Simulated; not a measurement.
A calculation with the program of GdTl (ASE script, structure from a POSCAR):

File run.py:

```python
import json

import ase.io
import numpy as np

import dft as az

atoms = ase.io.read("POSCAR", format="vasp")
atoms.set_initial_magnetic_moments([[0.0, 0.0, 0.0], [0.0, 0.0, 7.0]])

calculation = (
    az.Crystal.from_ase(atoms)
    .calculation()
    .kpoints(7, 7, 7)
    .functional("rpbe", dispersion="d4")
    .pseudopotentials(kind="paw")
    .spin("noncollinear", soc=False)
    .occupations(method="fermi_dirac", width=0.1)
    .density()
    .potential()
    .output_files(volumetric_format="npy")
    .electron_localization_function()
    .forces()
    .stress()
    .band_table(publish=True)
)
outcome = calculation.run(threads=2, events_out="events.jsonl")

report = outcome.report
for line in open("events.jsonl"):
    event = json.loads(line)
    if event["event"] == "scf_iter":
        d = event["data"]
        print(f"SCF {d['iter']:3d}  HF = {d['harris_foulkes_ev']:.6f} eV  dr2 = {d['dr2_ev']:.2e} eV")
    elif event["event"] in ("relax_step", "md_step"):
        d = event["data"]
        print(f"{event['event']} {d['step']:3d}  E = {d['lagrangian_ev']:.6f} eV")
np.set_printoptions(precision=5, suppress=True, linewidth=110)
print("converged:", report["converged"], "after", report["n_iterations"], "iterations")
print(f"free energy {report['free_energy_ev']:.6f} eV, Fermi level {report['fermi_energy_ev']:.4f} eV")
for key in ("band_edges_ev", "magnetization_mub", "site_moments_mub", "site_moments_nc_mub", "forces_ev_ang",
                "stress_gpa"):
    if report.get(key) is not None:
        print(key, np.array(report[key]), sep="\n")
```

The input POSCAR:

```
GdTl
1.0
    3.7620238717      0.0000000000      0.0000000000
    0.0000000000      3.7620238717      0.0000000000
    0.0000000000      0.0000000000      3.7620238717
Tl Gd
1 1
Direct
    0.5000000000      0.5000000000      0.5000000000
    0.0000000000      0.0000000000      0.0000000000
```

Potentials or basis: built-in PAW.

Command:

```sh
$ python run.py
```

The cell isn't the ideal one: volume scaled by 0.96.

The cell comes from a database or a generator and needn't be the stable form of this composition.

Question: Write the same calculation in another form: native input, structure typed inline.

Answer: As run:

Contents of input.yaml:

```yaml
crystal:
  lattice:
    - [3.7620238717, 0.0, 0.0]
    - [0.0, 3.7620238717, 0.0]
    - [0.0, 0.0, 3.7620238717]
  atoms:
    - { symbol: Tl, position: [0.5, 0.5, 0.5] }
    - { symbol: Gd, position: [0.0, 0.0, 0.0], spin: 7.0, spin_axis: [0.0, 0.0, 7.0] }
hamiltonian:
  xc: rpbe
  pseudopotentials: { kind: paw }
  dispersion: d4
magnetization:
  noncollinear: true
  spin_orbit: false
kpoints:
  mp_grid: { grid: [7, 7, 7] }
scf:
  occupations: { method: fermi_dirac, width: 0.1 }
output:
  forces: true
  stress: true
  eigenvalues: true
  write_density: true
  write_potential: true
  elf: true
  volumetric_format: npy
```

Potentials or basis: built-in PAW.

Launch:

```sh
$ dft run input.yaml --threads 2 --pin off --max-ram 5120MiB --backend cpu --events-out ev --progress --plain --runs-dir out
```

Both were run:

|  | ASE script, structure from a POSCAR | native input, structure typed inline |
| --- | --- | --- |
| Pressure | 3.0 GPa | 3.0 GPa |
| Band gap on the k mesh | none (metal or under the smearing width) | none (metal or under the smearing width) |
| Net moment | 7.25 μB per cell | 7.25 μB per cell |
| Absolute moment | 7.32 μB per cell | 7.32 μB per cell |

Keys that steer only the numerical path or the files written may differ.

Caveat: without U or exact exchange the f levels are misplaced, which can shift volumes; pairwise dispersion overbinds metals, which lowers pressure and volume; the PAW data sets come from PBE, with cores solved anew for the run's functional, which leaves a small shift of forces and pressure.

Run times: of two timed runs behind this (inputs of 2 atoms), the shorter took 9.2 s of wall time and the longer 9.8 s, on 2 threads of Arm Neoverse V2. The hosts were shared with other jobs. The program was a development build.
